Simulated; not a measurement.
# NbP2: a faulty run and its cure

The input below was meant for crystalline NbP2, with PBE, plane waves and PAW.

```yaml
crystal:
  lattice:
    - [8.3979495314, -3.1215736126, 0.0]
    - [8.3979495314, 3.1215736126, 0.0]
    - [-6.9584325613, 0.0, 12.5154603617]
  atoms:
    - { symbol: Nb, position: [0.84014981, 0.84014981, 0.79883344] }
    - { symbol: Nb, position: [0.15985019, 0.15985019, 0.20116656] }
    - { symbol: P, position: [0.59729157, 0.59729157, 0.90151873] }
    - { symbol: P, position: [0.40270843, 0.40270843, 0.09848127] }
    - { symbol: P, position: [0.13267672, 0.13267672, 0.52639047] }
    - { symbol: P, position: [0.86732328, 0.86732328, 0.47360953] }
basis:
  ecutwfc: 420
kpoints:
  mp_grid: { grid: [4, 4, 2] }
hamiltonian:
  xc: pbe
scf:
  occupations: { method: gaussian, width: 0.1 }
  max_iter: 94
output:
  forces: true
  stress: true
  eigenvalues: true
```

Command:

```bash
dft run input.yaml --threads 1 --pin off --max-ram 2560MiB --backend cpu --events-out ev --progress --plain --runs-dir out
```

From the log (HF is the Harris–Foulkes energy, dr2 the density residual in eV):

```text
band count auto-derived: 31, from the close of a first SCF at 29 (N_el = 46.0; filled up to band 23; 29 by the electrons, moments and atoms)
Pseudopotential: Nb, paw, valence charge 13, recommended cutoff 420 eV (normal)
Pseudopotential: P, paw, valence charge 5, recommended cutoff 420 eV (normal)
Crystal: 6 atoms, lattice volume = 656.181 Å³
Basis set: ecut = 420 eV, 12797 PW (Γ), exchange–correlation on 120×120×192 points (8 copies of the dense FFT grid, shifted against one another)
Bands: 29, of which v1, the nominal top of the filled ones, is band 23 counted from 1 (22 counted from 0)
Symmetry: 4 space group operations
Space group: C2/m (ITA 12), of the structure as read, at distance tolerance 8.7e-5 Å
k-points: 14 of 32
Initial density: superposition of atomic densities, corrected by the library's trained network
SCF iter   1: HF=-12092.886121 eV  Δρ=1.51e-2  dr2=7.05e0
SCF iter   2: HF=-12092.935121 eV  Δρ=2.01e-2  dr2=9.01e0
SCF iter   3: HF=-12092.836109 eV  Δρ=9.92e-3  dr2=2.84e0
SCF iter   4: HF=-12092.826517 eV  Δρ=4.60e-3  dr2=2.52e-1
   ...
SCF iter  20: HF=-12092.824867 eV  Δρ=1.48e-5  dr2=1.36e-6  recentre
SCF iter  21: HF=-12092.824867 eV  Δρ=4.64e-6  dr2=1.99e-7
SCF iter  22: F=-12092.824867 eV  HF=-12092.824867 eV  Δρ=2.11e-6  dr2=1.76e-8
SCF 1, on 29 bands, converged in 22 iterations: F = -12092.824867 eV; the run's SCF on all bands comes behind
The result of the SCF on 29 bands, without a stress, told ahead of the SCF on all bands, whose result is the run's:
SCF converged after 22 iterations
Free energy (F): -12092.824867 eV
E sigma→0 (E₀):  -12092.677277 eV
Entropy (-TS):   -0.295180 eV (-49.197 meV/atom)
Fermi energy:    -2.237987 eV
--- Forces (eV/Å), atoms counted from 1 ---
  atom   1  Nb     0.07321323     0.00000000     0.01997053
  atom   2  Nb    -0.07321323    -0.00000000    -0.01997053
  atom   3  P     -0.35131457    -0.00000000     0.27562827
  atom   4  P      0.35131457     0.00000000    -0.27562827
  atom   5  P     -0.19840572    -0.00000000     0.10117833
  atom   6  P      0.19840572     0.00000000    -0.10117833
```

**Question.** What is the cause?
A. A functional's name that the program doesn't know
B. Lattice vectors in bohr read as angstrom
C. A relaxation cut at too few steps
D. A cutoff far under the potentials' need
E. A total moment locked at a wrong value

**Answer.** B. Every length is 1.89 times too long, so the atoms are nearly free. The cure is the vectors in angstrom.

The change to the input (which also takes the mesh and iteration limit of the reference run):

```diff
 crystal:
   lattice:
-    - [8.3979495314, -3.1215736126, 0.0]
-    - [8.3979495314, 3.1215736126, 0.0]
-    - [-6.9584325613, 0.0, 12.5154603617]
+    - [4.4440017392, -1.6518649596, 0.0]
+    - [4.4440017392, 1.6518649596, 0.0]
+    - [-3.6822424675, 0.0, 6.6228937678]
 kpoints:
-  mp_grid: { grid: [4, 4, 2] }
+  mp_grid: { grid: [12, 12, 6] }
 scf:
-  max_iter: 94
```

The mended run converges, with a pressure of -0.72 GPa, a largest force of 0.225 eV/Å, no gap. The faulty run's energy lay 6.49 eV per atom higher.

The mended run took 14 s on 1 thread of AMD EPYC 9R45 (Zen 5), on a shared host, peak memory 0.74 GiB.